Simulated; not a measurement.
**LiYb2Cl5: ³⁵Cl NMR of the central transition**

Cell: a Materials Project structure (computed, not necessarily an observed phase), atoms as given.

Space group C2/c (No. 15); a = 15.1622, b = 6.4864, c = 7.0744 Å, β = 95.45°.

```csv
site,Wyckoff,site symmetry,x,y,z
Li,4d,-1,0.2500,0.7500,0.0000
Yb,8f,1,0.3970,0.7278,0.4308
Cl7,8f,1,0.4094,0.1176,0.5765
Cl8,4e,2,0.5000,0.5643,0.7500
Cl10,8f,1,0.7813,0.0732,0.6823
```

One atom of each set is listed; the run and its k-mesh use a cell of 16 atoms with edges of 8.25, 8.25, 7.07 Å.

The numbers come from a DFT calculation (r2SCAN, plane waves and PAW (field gradients read without the response of the frozen cores, which leaves them typically 4 to 6 % off), scalar-relativistic, 500 eV cutoff, Γ-centred 5×5×4 k-points, Fermi–Dirac smearing 0.02 eV).

³⁵Cl has I = 3/2 and Q = -81.12 mb (Pyykkö 2018); at 18.8 T its Larmor frequency is ν₀ = 78.5 MHz. Only the quadrupole interaction is simulated: positions count from each site's isotropic chemical shift, and J coupling is left out, as are shift anisotropy and dipolar coupling, which fast spinning averages.

Question: Simulate the second-order pattern (fast magic-angle spinning, Gaussian broadening 1 kHz) of site Cl7 (1 Li at 2.57 Å, 3 Yb at 2.72–3.11 Å).

Answer: The calculation gives C_Q = 5.17 MHz and η = 0.85, so ν_Q = 2.58 MHz and the centre of gravity lies at -134 ppm (-10.5 kHz).

| offset (kHz) | height |
| --- | --- |
| -25.19 | 0 |
| -24.50 | 0 |
| -23.82 | 4 |
| -23.14 | 8 |
| -22.45 | 12 |
| -21.77 | 17 |
| -21.09 | 19 |
| -20.40 | 20 |
| -19.72 | 21 |
| -19.03 | 21 |
| -18.35 | 22 |
| -17.67 | 23 |
| -16.98 | 25 |
| -16.30 | 26 |
| -15.62 | 28 |
| -14.93 | 30 |
| -14.25 | 33 |
| -13.57 | 46 |
| -12.88 | 78 |
| -12.20 | 100 |
| -11.51 | 95 |
| -10.83 | 93 |
| -10.15 | 89 |
| -9.46 | 71 |
| -8.78 | 60 |
| -8.10 | 53 |
| -7.41 | 48 |
| -6.73 | 45 |
| -6.04 | 42 |
| -5.36 | 39 |
| -4.68 | 37 |
| -3.99 | 35 |
| -3.31 | 33 |
| -2.63 | 32 |
| -1.94 | 31 |
| -1.26 | 29 |
| -0.57 | 25 |
| 0.11 | 10 |
| 0.79 | 1 |
| 1.48 | 0 |

Without spin–orbit coupling the gradients at and beside Yb can be off by some per cent, at some sites by more.

Time and hardware: the run behind this (16 atoms in its input) took 63 s of wall time on one thread of AMD EPYC 9R45 (Zen 5), with a peak memory of 2.1 GiB. Launch command: `dft run input.yaml --threads 1 --pin off --max-ram 3072MiB --backend cpu --events-out ev --progress --plain --runs-dir out`. The host was shared, so the time is rough. The program was a development build.
